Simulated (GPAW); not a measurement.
Runs of GPAW 26.7.0 on TiSi. The structure is orthorhombic, space group Cmmm (No. 65). The conventional cell has a = 3.632 Å, b = 4.235 Å, c = 3.804 Å, α = 90.00°, β = 90.00°, γ = 90.00°. Ti (site symmetry mmm) is surrounded by 8 Si at 2.63 to 2.85 Å and 4 Ti at 2.79 Å. Si (site symmetry mmm) has 8 Ti at 2.63 to 2.85 Å and 4 Si at 2.79 Å as nearest neighbours. The cell comes from a database or a generator and needn't be the stable form of this composition.

| level | gap on the mesh (eV) | pressure (GPa) | relaxed volume (Å³/atom) |
| --- | --- | --- | --- |
| PBEsol+D4 | none | 0.0 | 13.90 |
| PBEsol+D3(BJ) | none | 0.0 | (b) |
| PBEsol+D3(BJ)+ATM | none | -0.1 | (a) |
| PBEsol | none | 0.0 | 14.11 |
| PBEsol+D3 | none | -0.1 | 13.66 |

Alike in all rows: task relaxation of cell and atoms; potentials or basis PAW data sets generated in the run's folder for this functional, pw; no spin polarisation; cell relaxed; k mesh 8 × 8 × 6; cutoff (eV) 600; smearing fermi-dirac 0.05 eV.

Q: Fill in the values left out.

A: (a) 13.63; (b) 13.51.

Caveats: the real-space grid changes only in steps as the cell moves; pairwise dispersion overbinds metals, which lowers pressure and volume (some runs).

A gap of «none» marks a metal or a gap under the smearing width.

Runs at the PBE level aren't shown here.

Timing: 5 timed runs behind this (inputs of 2 atoms) took 98 s to 2.1 min of wall time each (median 1.9 min), on one thread of Arm Neoverse V2. For example: PBEsol cell relaxation, 98 s; PBEsol+D4 cell relaxation, 1.7 min; PBEsol+D3 cell relaxation, 1.9 min; PBEsol+D3(BJ) cell relaxation, 2.1 min. This isn't a like-for-like benchmark. The hosts were shared with other jobs, which can slow a run.
